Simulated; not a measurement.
Crystal: TiSe2.

```xyz
3
Lattice="3.5360 0.0000 0.0000 -1.7680 3.0623 0.0000 0.0000 0.0000 6.0040" Properties=species:S:1:pos:R:3 pbc="T T T"
Se    1.7680    1.0208    4.4718
Se    0.0000    2.0415    1.5322
Ti    0.0000    0.0000    0.0000
```

Program: an electronic-structure code. Alike in all runs: potentials or basis built-in PAW; cell as given. Hardware: 2 threads of Intel(R) Xeon(R) Processor @ 2.50GHz (Skylake/Cascade Lake) (shared host).

Q: Order these runs on this cell by their wall time, lowest first.
A. task single point; level PBE; spin off; k mesh 9 × 9 × 5; cutoff (eV) 420; smearing gaussian 0.019 eV
B. task band structure; level PBEsol; spin off; k mesh 9 × 9 × 5; cutoff (eV) 420; smearing fermi-dirac 0.05 eV; points for each segment of the path 14
C. task band structure; level r2SCAN; spin SOC, no magnetisation; k mesh 7 × 7 × 4; cutoff (eV) 500; smearing fermi-dirac 0.05 eV; points for each segment of the path 14

A: A (7 s), B (20 s), C (140 s).
